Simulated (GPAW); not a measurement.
# TaC (Fm-3m) in GPAW: further runs

One crystal, TaC, is run at these levels: revPBE, BLYP, r2SCAN, PBE; tasks: band structure, density of states.

Everything below comes from runs of GPAW 26.7.0. Logs are shortened: lines on timing, memory, paths and dates and some standing lists are left out, and cuts for length are marked. The log counts tension as positive stress, the text compression.

## Step 1: Starting point

The structure is cubic, space group Fm-3m (No. 225). The conventional cell has a = 4.446 Å, b = 4.446 Å, c = 4.446 Å, α = 90.00°, β = 90.00°, γ = 90.00°. Around Ta (site symmetry m-3m) lie 6 C at 2.22 Å. Around C (site symmetry m-3m) lie 6 Ta at 2.22 Å.

## Step 2: Band structure, revPBE

Contents of run.py:

```python
from ase.dft.bandgap import bandgap
from ase.io import read, write
from ase.units import GPa
from gpaw import GPAW, PW

atoms = read('TaC.xyz')

calc = GPAW(mode=PW(800),
            xc='revPBE',
            kpts={'size': (10, 10, 10), 'gamma': True},
            occupations={'name': 'fermi-dirac', 'width': 0.05},
            nbands=19,
            convergence={'density': 1e-05, 'energy': 1e-05},
            maxiter=150,
            txt='gpaw.txt')
atoms.calc = calc
energy = atoms.get_potential_energy()
forces = atoms.get_forces()
stress = atoms.get_stress()
calc.write('gs.gpw')
write('result.traj', atoms)
print(f'Energy: {energy:.6f} eV')
print('Forces (eV/A):')
print(forces.round(4))
print('Stress (GPa):', (stress / GPa).round(3))
print('Fermi level:', round(calc.get_fermi_level(), 4), 'eV')
print(f'Gap: {bandgap(calc)[0]:.4f} eV, direct: {bandgap(calc, direct=True)[0]:.4f} eV')

path = atoms.cell.bandpath('GXWKGLUWLK,UX', npoints=60, eps=1e-4)
bs_calc = calc.fixed_density(kpts=path, symmetry='off', nbands=28,
                             convergence={'bands': 'CBM+6.0', 'eigenstates': 1e-6}, txt='bands.txt')
bs = bs_calc.band_structure()
bs.write('bs.json')
print(f'Gap on the path: {bandgap(bs_calc)[0]:.4f} eV')
```

Contents of TaC.xyz:

```xyz
2
Lattice="0.0000000000 2.2230000000 2.2230000000 2.2230000000 0.0000000000 2.2230000000 2.2230000000 2.2230000000 0.0000000000" Properties=species:S:1:pos:R:3 pbc="T T T"
Ta     0.0000000000      0.0000000000      0.0000000000
C      2.2230000000      2.2230000000      2.2230000000
```

Potentials or basis: the program's PAW data sets (release 1.2.1) made for this functional, pw.

Command:

```
OMP_NUM_THREADS=1 python run.py
```

gpaw.txt:

```text
__  _  _
 | _ |_)|_||  |
 |__||  | ||/\| - 26.7.0

Input parameters:
  mode=PW(ecut=800.0),
  convergence={'density': 1e-05, 'energy': 1e-05},
  kpts=MonkhorstPack(size=(10, 10, 10), gamma=True),
  maxiter=150,
  nbands=19,
  occupations=Occupations(name='fermi-dirac', width=0.05),
  xc=XC(name='revPBE')

Diagonalizing LCAO Hamiltonian
Converting LCAO to pw mode

              C

       Ta

Atoms  # Å, Bohr magnetons
|   | symbol |        x |        y |        z |    initial magnetic moments |
|---|--------|----------|----------|----------|-----------------------------|
| 0 |     Ta | 0.000000 | 0.000000 | 0.000000 | ( 0.0000,  0.0000,  0.0000) |
| 1 |      C | 2.223000 | 2.223000 | 2.223000 | ( 0.0000,  0.0000,  0.0000) |

Unit cell  # Å
| periodic |        x |        y |        z |  lengths |    angles |
|----------|----------|----------|----------|----------|-----------|
|      yes | 0.000000 | 2.223000 | 2.223000 | 3.143797 | 60.000000 |
|      yes | 2.223000 | 0.000000 | 2.223000 | 3.143797 | 60.000000 |
|      yes | 2.223000 | 2.223000 | 0.000000 | 3.143797 | 60.000000 |

Number of symmetries: 48
Symmetry operations  # r_c * U_cc + t_c -> r_c
|    | kind |            matrix            |
|----|------|------------------------------|
|  0 |  σ   |  1, 0, 0,  1, 0,-1,  1,-1, 0 |
|  1 |  C2  |  1, 0, 0,  1,-1, 0,  1, 0,-1 |
|  2 |  E   |  1, 0, 0,  0, 1, 0,  0, 0, 1 |
|  3 |  σ   |  1, 0, 0,  0, 0, 1,  0, 1, 0 |
|  4 |  C4  |  1, 0,-1,  1, 0, 0,  1,-1, 0 |
|  5 |  S6  |  1, 0,-1,  1,-1, 0,  1, 0, 0 |
|  6 |  σ   |  1, 0,-1,  0, 1,-1,  0, 0,-1 |
|  7 |  C3  |  1, 0,-1,  0, 0,-1,  0, 1,-1 |
|  8 |  S6  |  1,-1, 0,  1, 0, 0,  1, 0,-1 |
|  9 |  C4  |  1,-1, 0,  1, 0,-1,  1, 0, 0 |
| 10 |  C3  |  1,-1, 0,  0,-1, 1,  0,-1, 0 |
| 11 |  σ   |  1,-1, 0,  0,-1, 0,  0,-1, 1 |
| 12 |  σ   |  0, 1, 0,  1, 0, 0,  0, 0, 1 |
| 13 |  C4  |  0, 1, 0,  0, 1,-1, -1, 1, 0 |
| 14 |  C3  |  0, 1, 0,  0, 0, 1,  1, 0, 0 |
| 15 |  S6  |  0, 1, 0, -1, 1, 0,  0, 1,-1 |
| 16 |  C2  |  0, 1,-1,  1, 0,-1,  0, 0,-1 |
| 17 |  σ   |  0, 1,-1,  0, 1, 0, -1, 1, 0 |
| 18 |  S4  |  0, 1,-1,  0, 0,-1,  1, 0,-1 |
| 19 |  C4  |  0, 1,-1, -1, 1, 0,  0, 1, 0 |
| 20 |  C3  |  0, 0, 1,  1, 0, 0,  0, 1, 0 |
| 21 |  σ   |  0, 0, 1,  0, 1, 0,  1, 0, 0 |
| 22 |  S6  |  0, 0, 1,  0,-1, 1, -1, 0, 1 |
| 23 |  C4  |  0, 0, 1, -1, 0, 1,  0,-1, 1 |
| 24 |  S4  |  0, 0,-1,  1, 0,-1,  0, 1,-1 |
| 25 |  C3  |  0, 0,-1,  0, 1,-1,  1, 0,-1 |
| 26 |  C2  |  0, 0,-1,  0,-1, 0, -1, 0, 0 |
| 27 |  S6  |  0, 0,-1, -1, 0, 0,  0,-1, 0 |
| 28 |  S4  |  0,-1, 1,  1,-1, 0,  0,-1, 0 |
| 29 |  C4  |  0,-1, 1,  0, 0, 1, -1, 0, 1 |
| 30 |  C2  |  0,-1, 1,  0,-1, 0,  1,-1, 0 |
| 31 |  σ   |  0,-1, 1, -1, 0, 1,  0, 0, 1 |
| 32 |  C3  |  0,-1, 0,  1,-1, 0,  0,-1, 1 |
| 33 |  S6  |  0,-1, 0,  0, 0,-1, -1, 0, 0 |
| 34 |  S4  |  0,-1, 0,  0,-1, 1,  1,-1, 0 |
| 35 |  C2  |  0,-1, 0, -1, 0, 0,  0, 0,-1 |
| 36 |  C2  | -1, 1, 0,  0, 1, 0,  0, 1,-1 |
| 37 |  S6  | -1, 1, 0,  0, 1,-1,  0, 1, 0 |
| 38 |  S4  | -1, 1, 0, -1, 0, 1, -1, 0, 0 |
| 39 |  C3  | -1, 1, 0, -1, 0, 0, -1, 0, 1 |
| 40 |  S6  | -1, 0, 1,  0, 0, 1,  0,-1, 1 |
| 41 |  C2  | -1, 0, 1,  0,-1, 1,  0, 0, 1 |
| 42 |  C3  | -1, 0, 1, -1, 1, 0, -1, 0, 0 |
| 43 |  S4  | -1, 0, 1, -1, 0, 0, -1, 1, 0 |
| 44 |  C2  | -1, 0, 0,  0, 0,-1,  0,-1, 0 |
| 45 |  i   | -1, 0, 0,  0,-1, 0,  0, 0,-1 |
| 46 |  σ   | -1, 0, 0, -1, 1, 0, -1, 0, 1 |
| 47 |  C2  | -1, 0, 0, -1, 0, 1, -1, 1, 0 |

BZ-sampling:
  Number of BZ points: 1000
  Number of IBZ points: 47

  Monkhorst-Pack size: [10, 10, 10]
  Monkhorst-Pack shift: [0.05, 0.05, 0.05]

K-points  # in reciprocal-cell coordinates
|     |                                coordinates |     weight |
|-----|--------------------------------------------|------------|
|   0 | (  0.00000000,   0.00000000,   0.00000000) | 0.00100000 |
|   1 | (  0.10000000,   0.10000000,   0.00000000) | 0.00600000 |
|   2 | (  0.10000000,   0.10000000,   0.10000000) | 0.00800000 |
|   3 | (  0.20000000,   0.10000000,   0.10000000) | 0.01200000 |
|   4 | (  0.20000000,   0.20000000,   0.00000000) | 0.00600000 |
|   5 | (  0.20000000,   0.20000000,   0.10000000) | 0.02400000 |
|   6 | (  0.20000000,   0.20000000,   0.20000000) | 0.00800000 |
|   7 | (  0.30000000,   0.20000000,   0.10000000) | 0.02400000 |
|   8 | (  0.30000000,   0.20000000,   0.20000000) | 0.02400000 |
|   9 | (  0.30000000,   0.30000000,   0.00000000) | 0.00600000 |
| ... |                                            |            |
|  46 | (  0.50000000,   0.50000000,   0.50000000) | 0.00400000 |

Plane wave coefficients: 1158
Cutoff: 800.0 eV

Spin-components: 1 (collinear spins)
Bands:           19
Projectors:      11
Spin-degeneracy: 2
Datatype:        complex128

Parallelization:
  kpt:    1
  domain: 1
  band:   1

Density:
  Valence electrons: 17.0
  Components: 1
  Grid points: [21 21 21]
  Charge: 0.0  # |e|

Potential:
  Grid points: [21 21 21]

species:
  Ta:
    name:    Tantalum
    Z:       73.0
    valence: 13
    core:    60
    charge:  0.0  # [|e|]
    compensation charges:
      type: gauss
      rc: 0.42  # [Å]
      lmax: 2
    cutoffs:
      filter: 2.36  # [Å]
      core: 3.45  # [Å]
    projectors
    | kind |    occ | energy [eV] | rcut [Å] |
    |------|--------|-------------|----------|
    |   5s |  2.000 |     -72.760 |    1.365 |
    |   6s |  2.000 |      -5.377 |    1.365 |
    |   5p |  6.000 |     -39.398 |    1.349 |
    |   6p |  0.000 |      -1.371 |    1.349 |
    |   5d |  3.000 |      -3.553 |    1.307 |
    |    d |        |      23.658 |    1.307 |

    Using partial waves for Ta as LCAO basis

  C:
    name:    Carbon
    Z:       6.0
    valence: 4
    core:    2
    charge:  0.0  # [|e|]
    compensation charges:
      type: gauss
      rc: 0.20  # [Å]
      lmax: 2
    cutoffs:
      filter: 1.14  # [Å]
      core: 1.14  # [Å]
    projectors
    | kind |    occ | energy [eV] | rcut [Å] |
    |------|--------|-------------|----------|
    |   2s |  2.000 |     -13.783 |    0.635 |
    |   2p |  2.000 |      -5.237 |    0.635 |
    |    s |        |      13.429 |    0.635 |
    |    p |        |      21.974 |    0.635 |
    |    d |        |       0.000 |    0.635 |

    Using partial waves for C as LCAO basis

Reference energy: -425210.680175  # eV

eigensolver:
  PPCG
  Converge bands: occupied
  niter=2

density mixing:
  MSR1-Mixer
  Pratt-step length: 0.05
  Maximum mixing coefficient: 0.75
  Old densities: 10
  SVD Regularization: 0.005
  Good broyden scale: 1.0
  Trust region scale: 1.0
  Backstep threshold: 4.0
  History deletion threshold: 6.0
  Fourier metric: weight=20.0, sigma=0.015

occupation numbers:
  Fermi-Dirac:
    width: 0.0500  # eV

poisson solver:
  ecut: 6400.0  # eV

xc functional:
  name: revPBE with 2 nearest neighbor stencil

convergence criteria:
- Maximum integral of absolute [dens]ity change: 1e-05 electrons / valence electron
- Maximum [total energy] change in last 3 cyles: 1e-05 eV / valence electron
- Maximum integral of absolute [eigenst]ate change: 4e-08 eV^2 / valence electron
maximum number of iterations: 150

SCF iterations
|iter     | |      energy | eigst |  dens |
|---------|-|-------------|-------|-------|
|iter:   1| |  -21.440051 | +0.03 |       |
|iter:   2| |  -20.856405 | -2.58 | -0.85 |
|iter:   3| |  -19.433972 | -1.48 | -0.91 |
|iter:   4| |  -19.446282 | -3.32 | -1.70 |
|iter:   5| |  -19.456556 | -3.47 | -1.93 |
|iter:   6| |  -19.456517 | -5.67 | -3.12 |
|iter:   7| |  -19.456517c| -7.12 | -3.74 |
|iter:   8| |  -19.456518c| -7.59c| -4.25 |
|iter:   9| |  -19.456517c| -9.29c| -5.45c|

Converged in 9 steps
Energy contributions relative to reference atoms: (reference = -425210.680175)

Energy contributions:
  Kinetic:          21.395124
  Coulomb:         -22.135955
  Zero:             -0.119248
  External:          0.000000
  Xc:              -18.595243
  Entropy:          -0.002389
  Spinorbit:         0.000000
  ----------------------------
  Free energy:     -19.457712
  Extrapolated:    -19.456517

dipole moment: (-15.938606, -15.938606, -15.938606)  # |e|*Ang

Fermi level: 14.274
Eigenvalues  # (at kpt = [0.000, 0.000, 0.000])
| band index |      eig [eV] | occ [0-2] |
|------------|---------------|-----------|
|          0 |       -54.319 |     2.000 |
|        ... |               |           |
|          3 |       -20.782 |     2.000 |
|          4 |        -0.535 |     2.000 |
|          5 |        12.988 |     2.000 |
|          6 |        12.988 |     2.000 |
|          7 |        12.988 |     2.000 |
|          8 |        13.818 |     2.000 |
|          9 |        13.818 |     2.000 |
|         10 |        13.818 |     2.000 |
|         11 |        14.997 |     0.000 |
|         12 |        14.997 |     0.000 |
|         13 |        20.952 |     0.000 |
|         14 |        24.262 |     0.000 |
|         15 |        38.208 |     0.000 |
|         16 |        38.208 |     0.000 |
|         17 |        38.208 |     0.000 |
|         18 |        40.941 |     0.000 |

No gap
No difference between direct/indirect transitions

Forces  # eV/Ang
|        x |        y |       z |
|----------|----------|---------|
|  0.00000 | -0.00000 | 0.00000 |  # Ta   0
| -0.00000 |  0.00000 | 0.00000 |  # C    1

Stress tensor  # eV/Ang^3
|         x |         y |         z |
|-----------|-----------|-----------|
| -0.068412 | -0.000000 | -0.000000 |
| -0.000000 | -0.068412 |  0.000000 |
| -0.000000 |  0.000000 | -0.068412 |

# Writing to gs.gpw (mode='')
```

It took 39 s on 1 thread of Arm Neoverse V1, shared host; peak memory 0.23 GiB.

Results:

| Property | Result |
| --- | --- |
| Free energy | -19.4577 eV |
| Pressure | 11.0 GPa |
| Band gap along the path | none (metal or under the smearing width) |

Levels at the corners of the path, in eV from the Fermi level:
| point | band 5 | band 6 | band 7 | band 8 | band 9 | band 10 | band 11 | band 12 |
| --- | --- | --- | --- | --- | --- | --- | --- | --- |
| Γ | -14.81 | -1.29 | -1.29 | -1.29 | -0.46 | -0.46 | -0.46 | 0.72 |
| X | -12.72 | -4.60 | -4.52 | -1.74 | -1.74 | 2.69 | 4.17 | 4.17 |
| W | -11.83 | -5.26 | -4.97 | -4.97 | 1.67 | 1.67 | 4.18 | 5.10 |
| K | -11.95 | -5.87 | -4.88 | -3.80 | -0.56 | 3.22 | 4.07 | 6.37 |
| Γ | -14.81 | -1.29 | -1.29 | -1.29 | -0.46 | -0.46 | -0.46 | 0.72 |
| L | -10.40 | -8.70 | -5.45 | -5.45 | 2.80 | 2.80 | 3.80 | 5.40 |
| U | -11.95 | -5.87 | -4.88 | -3.80 | -0.56 | 3.22 | 4.07 | 6.37 |
| W | -11.83 | -5.26 | -4.97 | -4.97 | 1.67 | 1.67 | 4.18 | 5.10 |
| L | -10.40 | -8.70 | -5.45 | -5.45 | 2.80 | 2.80 | 3.80 | 5.40 |
| K | -11.95 | -5.87 | -4.88 | -3.80 | -0.56 | 3.22 | 4.07 | 6.37 |
| U | -11.95 | -5.87 | -4.88 | -3.80 | -0.56 | 3.22 | 4.07 | 6.37 |
| X | -12.72 | -4.60 | -4.52 | -1.74 | -1.74 | 2.69 | 4.17 | 4.17 |

Caveat: spin-orbit coupling is left out, which moves the levels of the heavy elements.

## Step 3: Band structure, BLYP

Edit run.py of step 2 so:

```diff
@@ -2,9 +2,12 @@
 from ase.io import read, write
-from ase.units import GPa
-from gpaw import GPAW, PW
+from ase.units import Bohr, GPa
+from gpaw import GPAW, PW, setup_paths
+from gpaw.elf import elf_from_dft_calculation
 
-atoms = read('TaC.xyz')
+setup_paths.insert(0, '.')
+
+atoms = read('POSCAR')
 
 calc = GPAW(mode=PW(800),
-            xc='revPBE',
+            xc='BLYP',
             kpts={'size': (10, 10, 10), 'gamma': True},
@@ -13,2 +16,3 @@
             convergence={'density': 1e-05, 'energy': 1e-05},
+            eigensolver='davidson',
             maxiter=150,
@@ -28,3 +32,8 @@
 
-path = atoms.cell.bandpath('GXWKGLUWLK,UX', npoints=60, eps=1e-4)
+# fields on the real-space grid
+write('density.cube', atoms, data=calc.get_pseudo_density() * Bohr**3)
+write('potential.cube', atoms, data=calc.get_electrostatic_potential())
+write('elf.cube', atoms, data=elf_from_dft_calculation(calc).data)
+
+path = atoms.cell.bandpath('GXWKGLUWLK,UX', npoints=80, eps=1e-4)
 bs_calc = calc.fixed_density(kpts=path, symmetry='off', nbands=28,
```

Contents of POSCAR:

```
TaC
1.0
    0.0000000000      2.2230000000      2.2230000000
    2.2230000000      0.0000000000      2.2230000000
    2.2230000000      2.2230000000      0.0000000000
Ta C
1 1
Direct
    0.0000000000      0.0000000000      0.0000000000
    0.5000000000      0.5000000000      0.5000000000
```

Potentials or basis: PAW data sets generated in the run's folder for this functional, pw.

Command:

```
gpaw-setup -f BLYP C Ta
OMP_NUM_THREADS=1 python run.py
```

It took 46 s on 1 thread of Arm Neoverse V1, shared host; peak memory 0.24 GiB.

It converged, with:

```
Free energy             : -18.0568 eV
Pressure                : 15.6 GPa
Band gap along the path : none (metal or under the smearing width)
```

Levels at the corners of the path, in eV from the Fermi level:
```tsv
point	band 4	band 5	band 6	band 7	band 8	band 9	band 10	band 11	band 12	band 13
Γ	-35.15	-14.64	-1.26	-1.26	-1.26	-0.51	-0.51	-0.51	0.69	0.69
X	-35.39	-12.66	-4.41	-4.36	-1.72	-1.72	2.60	4.04	4.04	7.03
W	-35.40	-11.77	-5.23	-4.81	-4.81	1.64	1.64	4.05	5.07	6.36
K	-35.33	-11.88	-5.73	-4.71	-3.81	-0.52	3.13	3.96	6.28	6.38
Γ	-35.15	-14.64	-1.26	-1.26	-1.26	-0.51	-0.51	-0.51	0.69	0.69
L	-35.22	-10.30	-8.53	-5.45	-5.45	2.69	2.69	3.71	5.82	9.89
U	-35.33	-11.88	-5.73	-4.71	-3.81	-0.52	3.13	3.96	6.28	6.38
W	-35.40	-11.77	-5.23	-4.81	-4.81	1.64	1.64	4.05	5.07	6.36
L	-35.22	-10.30	-8.53	-5.45	-5.45	2.69	2.69	3.71	5.82	9.89
K	-35.33	-11.88	-5.73	-4.71	-3.81	-0.52	3.13	3.96	6.28	6.38
U	-35.33	-11.88	-5.73	-4.71	-3.81	-0.52	3.13	3.96	6.28	6.38
X	-35.39	-12.66	-4.41	-4.36	-1.72	-1.72	2.60	4.04	4.04	7.03
```

Caveat: so large a pressure means that the cell lies far from this level's equilibrium, or that cutoff or potentials fall short; spin-orbit coupling is left out, which moves the levels of the heavy elements.

## Step 4: Band structure, r2SCAN

Contents of run.py:

```python
from ase.dft.bandgap import bandgap
from ase.io import read, write
from ase.units import GPa
from gpaw import GPAW, PW

atoms = read('TaC.xyz')

calc = GPAW(mode=PW(800),
            xc='MGGA_X_R2SCAN+MGGA_C_R2SCAN',
            kpts={'size': (10, 10, 10), 'gamma': True},
            occupations={'name': 'fermi-dirac', 'width': 0.05},
            nbands=19,
            convergence={'density': 1e-05, 'energy': 1e-05},
            maxiter=150,
            txt='gpaw.txt')
atoms.calc = calc
energy = atoms.get_potential_energy()
forces = atoms.get_forces()
stress = atoms.get_stress()
calc.write('gs.gpw')
write('result.traj', atoms)
print(f'Energy: {energy:.6f} eV')
print('Forces (eV/A):')
print(forces.round(4))
print('Stress (GPa):', (stress / GPa).round(3))
print('Fermi level:', round(calc.get_fermi_level(), 4), 'eV')
print(f'Gap: {bandgap(calc)[0]:.4f} eV, direct: {bandgap(calc, direct=True)[0]:.4f} eV')

path = atoms.cell.bandpath('GXWKGLUWLK,UX', npoints=60, eps=1e-4)
bs_calc = calc.fixed_density(kpts=path, symmetry='off', nbands=28,
                             convergence={'bands': 'CBM+6.0', 'eigenstates': 1e-6}, txt='bands.txt')
bs = bs_calc.band_structure()
bs.write('bs.json')
print(f'Gap on the path: {bandgap(bs_calc)[0]:.4f} eV')
```

TaC.xyz is that of step 2.

Potentials or basis: GPAW PAW data sets (gpaw-data 1.2.1), pw.

Command:

```
OMP_NUM_THREADS=1 python run.py
```

Run time: 2 min. Hardware: 1 thread of Arm Neoverse V1, shared host; peak memory 0.36 GiB.

It converged, with:

```
Free energy             : -34.4770 eV
Pressure                : 4.1 GPa
Band gap along the path : none (metal or under the smearing width)
```

Levels at the corners of the path, in eV from the Fermi level:
```csv
point,band 4,band 5,band 6,band 7,band 8,band 9,band 10,band 11,band 12,band 13
Γ,-36.40,-15.69,-1.32,-1.32,-1.32,-0.61,-0.61,-0.61,0.63,0.63
X,-36.67,-13.63,-4.95,-4.61,-1.98,-1.98,2.64,4.28,4.28,7.35
W,-36.68,-12.72,-5.62,-5.27,-5.27,1.73,1.73,4.30,5.27,6.56
K,-36.60,-12.83,-6.17,-5.20,-4.14,-0.57,3.33,4.21,6.49,6.62
Γ,-36.40,-15.69,-1.32,-1.32,-1.32,-0.61,-0.61,-0.61,0.63,0.63
L,-36.48,-11.24,-9.10,-5.84,-5.84,2.88,2.88,3.99,5.77,10.42
U,-36.60,-12.83,-6.17,-5.20,-4.14,-0.57,3.33,4.21,6.49,6.62
W,-36.68,-12.72,-5.62,-5.27,-5.27,1.73,1.73,4.30,5.27,6.56
L,-36.48,-11.24,-9.10,-5.84,-5.84,2.88,2.88,3.99,5.77,10.42
K,-36.60,-12.83,-6.17,-5.20,-4.14,-0.57,3.33,4.21,6.49,6.62
U,-36.60,-12.83,-6.17,-5.20,-4.14,-0.57,3.33,4.21,6.49,6.62
X,-36.67,-13.63,-4.95,-4.61,-1.98,-1.98,2.64,4.28,4.28,7.35
```

Caveat: the PAW data sets were made with another functional, which shifts forces and pressure a little; spin-orbit coupling is left out, which moves the levels of the heavy elements.

[end of part 1 of 2]
